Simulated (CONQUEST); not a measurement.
**InTe under changes of volume**

One of the cells (29.218 Å³/atom); the others are scaled copies at fixed shape and fractional positions:

```
Te In
1.0
     4.35578    0.00000    0.00000
     0.00000    4.35578    0.00000
     0.00000    0.00000    6.16000
Te In
2 2
Cartesian
  0.0000 0.0000 3.0800
  2.1779 2.1779 0.0000
  0.0000 0.0000 0.0000
  2.1779 2.1779 3.0800
```

| Property | Result |
| --- | --- |
| Program | CONQUEST 1.3 |
| Functional | PBEsol |
| Potentials or basis | PseudoDojo NC PBEsol, DZP, grid of 48 × 48 × 60 points |
| k mesh | 6 × 6 × 5 |
| Occupations | fermi-dirac, width 0.05 eV |
| Spin | no spin polarisation |

```csv
volume (Å³/atom),energy over the lowest point (meV/atom),pressure (GPa)
27.465,23.91,4.0
28.049,11.70,2.8
28.634,3.69,1.6
29.218,0.00,0.5
29.802,?,?
30.387,3.21,-1.2
30.971,9.12,-2.0
```

Q: What does the run at 29.802 Å³/atom give?

A: Energy over the lowest point 0.11 meV/atom; pressure -0.4 GPa.

Worked out: A Birch-Murnaghan fit of order 3 (a polynomial in V^(-2/3)) to the other rows has its minimum at 29.52 Å³/atom with B0 = V·E''(V) = 47 GPa and B' = 4.8. It gives -0.03 meV/atom at 29.802 Å³/atom, against the run's 0.11, and -dE/dV = -0.4 GPa, against -0.4.

Energies are extrapolated to zero smearing.

Caveats: the basis of atomic orbitals isn't converged, which shifts pressures, moduli and gaps; the run breaks the cell's symmetry a little.

Run times: 7 timed runs behind this (PBEsol equation of state) needed 63 to 72 s of wall time each (median 69 s), on one thread of Intel Xeon Platinum 8375C (Ice Lake). Launch command: `OMP_NUM_THREADS=1 Conquest`. The hosts were shared with other jobs.
